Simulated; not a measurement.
Calculated with an electronic-structure code: NbRu, settings compared

Launch command:

```bash
dft run input.yaml --threads 1 --pin off --max-ram 2560MiB --backend cpu --events-out ev --progress --plain --runs-dir out
```

input.yaml:

```yaml
crystal:
  lattice:
    - [3.021405, 0.0, 0.0]
    - [0.0, 3.021405, 0.0]
    - [0.0, 0.0, 3.404116]
  atoms:
    - { symbol: Nb, position: [0.0, 0.0, 0.0] }
    - { symbol: Ru, position: [0.5, 0.5, 0.5] }
  symmetry: { tolerance: 0.0003 }
kpoints:
  mp_grid: { grid: [6, 6, 5], shift: [0, 0, 0] }
magnetization:
  spin_polarized: false
scf:
  occupations: { method: fermi_dirac, width: 0.0433 }
hamiltonian:
  pseudopotentials: { kind: paw }
  xc: pbe
basis:
  ecutwfc: 420
output:
  forces: true
  stress: true
  eigenvalues: true
```

Origin of the cell: a database entry, scaled a little.

Output of this run (shortened):

```
Pseudopotentials: kind: paw
Pseudopotential: Nb, paw, valence charge 13, recommended cutoff 420 eV (normal), Nb.paw
Pseudopotential: Ru, paw, valence charge 16, recommended cutoff 420 eV (normal), Ru.paw
Functional definition: PBE
  exchange = pbe_x(kappa = kappa, mu = beta*pi^2/3)
  correlation = pbe_c(beta = beta)
Crystal: 2 atoms, lattice volume = 31.076 Å³
Basis set: ecut = 420 eV, 595 PW (Γ), exchange–correlation on 48×48×48 points (8 copies of the dense FFT grid, shifted against one another)
Bands: 19, of which v1, the nominal top of the filled ones, is band 15 counted from 1 (14 counted from 0)
Symmetry: 16 space group operations
Space group: P4/mmm (ITA 123), of the structure as read, at distance tolerance 9.4e-4 Å
k-points: 30 of 180
[… 4 lines left out …]
Initial density: superposition of atomic densities (neutral atoms: chi_scale 0, normalization atom), corrected by the library's trained network
Functional: x = pbe(κ = 0.804, μ = 0.219515), c = pbe(β = 0.066725)
SCF iter   1: F=—  HF=-10431.296873 eV  Δρ=4.42e-3  dr2=7.90e-3
SCF iter   2: F=—  HF=-10431.297714 eV  Δρ=2.98e-3  dr2=4.25e-3
SCF iter   3: F=—  HF=-10431.297432 eV  Δρ=5.99e-4  dr2=1.45e-4
SCF iter   4: F=—  HF=-10431.297411 eV  Δρ=2.10e-4  dr2=7.88e-6
SCF iter   5: F=—  HF=-10431.297432 eV  Δρ=3.39e-5  dr2=3.48e-7
SCF iter   6: F=-10431.297432 eV  HF=-10431.297432 eV  Δρ=9.30e-6  dr2=1.52e-8
SCF 1 converged in 6 iterations: F = -10431.297432 eV  dr2 = 1.52e-8
SCF converged after 6 iterations
Free energy (F): -10431.297432 eV
Harris-Foulkes:  -10431.297432 eV  (|F-HF|=1.02e-8)
Internal energy: -10431.272288 eV  (E = F + TS)
E sigma→0 (E₀):  -10431.284860 eV
Entropy (-TS):   -0.025144 eV (-12.572 meV/atom)
Fermi energy:    21.148396 eV
--- Per-component energies (eV) ---
  E_band       = -127.218024
  E_kinetic    = 911.794389
  E_local      = -2040.287171  (includes V_loc(G=0)·N_el)
  E_nonlocal   = 462.315015
  E_hartree    = 661.203553
  E_xc         = -367.249346
  E_vxc        = -453.678400  (∫ρ·V_xc dr)
  E_paw        = -6534.296440  (= ΣΔE_a)
  E_vpaw       = -329.771820  (= ΣTr[D̂ρ^β])
  E_aug_tail   = -0.000170  (compensation charges beyond the density's cutoff)
  E_ewald      = -3524.752118
  E_smearing   = -0.025144  (= −TS)
  Σ components = -10431.297432   (vs F -10431.297432, Δ=0.00e0)
--- Forces (eV/Å), atoms counted from 1 ---
  atom   1  Nb     0.000000     0.000000     0.000000
  atom   2  Ru     0.000000     0.000000     0.000000
  max |Σ_I F_I| component: 0.0 eV/Å
--- Stress (GPa, compression-positive) ---
        6.631245       0.000000       0.000000
        0.000000       6.631245       0.000000
        0.000000       0.000000       8.382739
  P = ⅓ Tr σ = 7.2151 GPa (72.151 kbar)
```

The same input was run again with these changes:

1. `kpoints.mp_grid.grid` [6, 6, 5] → [2, 2, 2]
2. `scf.occupations.method` fermi_dirac → cold; `scf.occupations.width` 0.0433 → 0.1; `accuracy` default → high; `kpoints.mp_grid.grid` [6, 6, 5] → [3, 3, 2]
3. `scf.initial_density.chi_scale` default → 0.3; `hamiltonian.pseudopotentials` { kind: paw } → { kind: nc }
4. `basis.ecutwfc` 420 → "30 meV"; `scf.max_iter` default → 75

```csv
run,end,SCF iterations,P (GPa),max force component (eV/Å),gap on mesh (eV),moment (μB),ΔE(σ→0) (meV/atom)
base,converged,6,7.22,0.000,none,–,0
1,converged,8,2.64,0.000,none,–,421.28
2,converged,11,10.91,0.000,none,–,203.22
3,converged,10,6.13,0.000,none,–,–
4,input refused,0,–,–,–,–,–
```

Energies are compared only where functional, datasets, charge and starting cell are the same.

Not properties of the system: run 1 (too coarse or loose: `kpoints.mp_grid.grid` = [2, 2, 2]), run 2 (too coarse or loose: `kpoints.mp_grid.grid` = [3, 3, 2]).

Caveats of the base run: no moments, though an odd count or open d shells may carry them; the k mesh is coarse if the cell is a metal.

Run 3: the cutoff lies below the datasets' advice.

The base run took 0.72 s on 1 thread of Intel(R) Xeon(R) 6975P-C (Granite Rapids), with other jobs on the host, peak memory 0.45 GiB, from the program's own first density.
